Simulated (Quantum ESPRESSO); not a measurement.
# ZrS2 (P-3m1) in Quantum ESPRESSO: further runs, part 2 of 2

Quantum ESPRESSO 7.5. Earlier steps stand in the parts before.

## (3) Phonons, PW91

pw.in

```
&CONTROL
  calculation = 'scf'
  prefix = 'pwscf'
  outdir = './tmp'
  pseudo_dir = './pseudo'
  tprnfor = .true.
  tstress = .true.
  disk_io = 'low'
/
&SYSTEM
  ibrav = 0
  nat = 3
  ntyp = 2
  ecutwfc = 40
  nbnd = 19
  input_dft = 'pw91'
  occupations = 'smearing'
  smearing = 'fd'
  degauss = 0.00367493
/
&ELECTRONS
  conv_thr = 6d-10
  electron_maxstep = 120
  mixing_beta = 0.5
  mixing_ndim = 4
/
ATOMIC_SPECIES
Zr    91.2240 Zr_ONCV_PBE-1.2.upf
S     32.0600 S_ONCV_PBE-1.2.upf
CELL_PARAMETERS angstrom
   3.6913825498    0.0000000000    0.0000000000
  -1.8456912749    3.1968310632    0.0000000000
   0.0000000000    0.0000000000    6.0410770100
ATOMIC_POSITIONS crystal
Zr     0.0000000000    0.0000000000    0.0000000000
S      0.3333333333    0.6666666667    0.2379099700
S      0.6666666667    0.3333333333    0.7620900300
K_POINTS automatic
4 4 2 0 0 1
```

relax.in

```
&CONTROL
  calculation = 'relax'
  prefix = 'pwscf'
  outdir = './tmp'
  pseudo_dir = './pseudo'
  tprnfor = .true.
  tstress = .true.
  disk_io = 'low'
  nstep = 40
  forc_conv_thr = 0.0001
  etot_conv_thr = 1d-06
/
&SYSTEM
  ibrav = 0
  nat = 3
  ntyp = 2
  ecutwfc = 40
  nbnd = 19
  input_dft = 'pw91'
  occupations = 'smearing'
  smearing = 'fd'
  degauss = 0.00367493
/
&ELECTRONS
  conv_thr = 6d-10
  electron_maxstep = 120
  mixing_beta = 0.5
  mixing_ndim = 4
/
&IONS
  ion_dynamics = 'bfgs'
/
ATOMIC_SPECIES
Zr    91.2240 Zr_ONCV_PBE-1.2.upf
S     32.0600 S_ONCV_PBE-1.2.upf
CELL_PARAMETERS angstrom
   3.6913825498    0.0000000000    0.0000000000
  -1.8456912749    3.1968310632    0.0000000000
   0.0000000000    0.0000000000    6.0410770100
ATOMIC_POSITIONS crystal
Zr     0.0000000000    0.0000000000    0.0000000000
S      0.3333333333    0.6666666667    0.2379099700
S      0.6666666667    0.3333333333    0.7620900300
K_POINTS automatic
4 4 2 0 0 1
```

scf2.in

```
&CONTROL
  calculation = 'scf'
  prefix = 'pwscf'
  outdir = './tmp'
  pseudo_dir = './pseudo'
  tprnfor = .true.
  tstress = .true.
  disk_io = 'low'
/
&SYSTEM
  ibrav = 0
  nat = 3
  ntyp = 2
  ecutwfc = 40
  nbnd = 19
  input_dft = 'pw91'
  occupations = 'fixed'
/
&ELECTRONS
  conv_thr = 1d-13
  electron_maxstep = 120
  mixing_beta = 0.5
  mixing_ndim = 4
  startingpot = 'file'
  startingwfc = 'file'
/
ATOMIC_SPECIES
Zr    91.2240 Zr_ONCV_PBE-1.2.upf
S     32.0600 S_ONCV_PBE-1.2.upf
CELL_PARAMETERS angstrom
   3.6913825498    0.0000000000    0.0000000000
  -1.8456912749    3.1968310632    0.0000000000
   0.0000000000    0.0000000000    6.0410770100
ATOMIC_POSITIONS crystal
Zr     0.0000000000    0.0000000000    0.0000000000
S      0.3333333333    0.6666666667    0.2388110208
S      0.6666666667    0.3333333333    0.7611889792
K_POINTS automatic
4 4 2 0 0 1
```

ph.in

```
phonons of ZrS2
&INPUTPH
  prefix = 'pwscf'
  outdir = './tmp'
  tr2_ph = 1d-16
  fildyn = 'dyn'
  niter_ph = 60
  alpha_mix(1) = 0.7
/
0.5000000000 0.2886751346 0.3055235469
```

Potentials or basis: SG15 PBE 1.2.

On the command line:

```
$ OMP_NUM_THREADS=1 pw.x -in pw.in > pw.out
$ OMP_NUM_THREADS=1 pw.x -in relax.in > relax.out
$ OMP_NUM_THREADS=1 pw.x -in scf2.in > scf2.out
$ OMP_NUM_THREADS=1 ph.x -in ph.in > ph.out
```

pw.out:

```text
This program is part of the open-source Quantum ESPRESSO suite
     for quantum simulation of materials; please cite
         "P. Giannozzi et al., J. Phys.:Condens. Matter 21 395502 (2009);
         "P. Giannozzi et al., J. Phys.:Condens. Matter 29 465901 (2017);
         "P. Giannozzi et al., J. Chem. Phys. 152 154105 (2020);
     in publications or presentations arising from this work. More details at

     IMPORTANT: XC functional enforced from input :
     Exchange-correlation= PW91
                           (   1   4   2   2   0   0   0)
     Any further DFT definition will be discarded
     Please, verify this is what you really want

     Message from routine setup:
     using ibrav=0 with symmetry is DISCOURAGED, use correct ibrav instead

     G-vector sticks info
     --------------------
     sticks:   dense  smooth     PW     G-vecs:    dense   smooth      PW
     Sum         535     535    163                16383    16383    2647

[... 180 lines left out ...]
    12.2036  14.3735  14.9648

          k = 0.0000 0.2887-0.1528 (  2051 PWs)   bands (ev):

   -42.6389 -20.6976 -20.6874 -20.5934  -5.5353  -5.0084   3.0254   3.3131
     3.9389   4.1757   5.3644   5.7454   7.8630   9.0964   9.4109  11.2135
    11.6212  13.8711  15.1063

     the Fermi energy is     6.8921 ev

!    total energy              =    -136.20397781 Ry
     estimated scf accuracy    <          1.9E-11 Ry
     smearing contrib. (-TS)   =      -0.00000013 Ry
     internal energy E=F+TS    =    -136.20397769 Ry

     The total energy is F=E-TS. E is the sum of the following terms:
     one-electron contribution =     -58.07344748 Ry
     hartree contribution      =      36.01541193 Ry
     xc contribution           =     -20.92884038 Ry
     ewald contribution        =     -93.21710175 Ry

     convergence has been achieved in  11 iterations

     Forces acting on atoms (cartesian axes, Ry/au):

     atom    1 type  1   force =    -0.00000000    0.00000000    0.00000000
     atom    2 type  2   force =    -0.00000000   -0.00000000    0.00225545
     atom    3 type  2   force =     0.00000000   -0.00000000   -0.00225545

     Total force =     0.003190     Total SCF correction =     0.000000

     Computing stress (Cartesian axis) and pressure

          total   stress  (Ry/bohr**3)                   (kbar)     P=       -1.79
  -0.00001749   0.00000000   0.00000000           -2.57        0.00        0.00
   0.00000000  -0.00001749   0.00000000            0.00       -2.57        0.00
   0.00000000   0.00000000  -0.00000157            0.00        0.00       -0.23

=------------------------------------------------------------------------------=
   JOB DONE.
=------------------------------------------------------------------------------=
```

scf2.out:

```text
This program is part of the open-source Quantum ESPRESSO suite
     for quantum simulation of materials; please cite
         "P. Giannozzi et al., J. Phys.:Condens. Matter 21 395502 (2009);
         "P. Giannozzi et al., J. Phys.:Condens. Matter 29 465901 (2017);
         "P. Giannozzi et al., J. Chem. Phys. 152 154105 (2020);
[... 172 lines left out ...]
   0.00000000  -0.00003363   0.00000000            0.00       -4.95        0.00
   0.00000000   0.00000000  -0.00002684            0.00        0.00       -3.95

=------------------------------------------------------------------------------=
   JOB DONE.
=------------------------------------------------------------------------------=
```

These settings aren't checked as converged (typed here: ecut_scale = 0.6; mixing_ndim = 4): the numbers below hold their error.

What came out:

| Quantity | Value |
| --- | --- |
| Free energy | -1853.1498 eV |
| Pressure after relaxing | -0.5 GPa |
| Highest phonon frequency at the q point run | 312 cm⁻¹ |

Caveat: the k mesh is coarse (spacing up to 0.52 Å⁻¹), so the values aren't converged; the potentials were made for another functional, which shifts forces and pressure; the cutoff lies well under what these potentials need, so the values aren't converged; this functional lacks dispersion, which binds the layers, so the pressure and a relaxed spacing across them are unreliable.

## (4) For comparison

An earlier run on the cell as given: functional PBE; potentials or basis SSSP 1.3 efficiency PBE; cutoff 748 eV; density cutoff 5987 eV; k mesh 8 × 8 × 5; occupations fermi-dirac, width 0.05 eV; no spin polarisation.

- Pressure: 0.4 GPa
- Largest force: 0.037 eV/Å
- Band gap on the k mesh: 1.06 eV, indirect (least direct gap 1.64 eV)
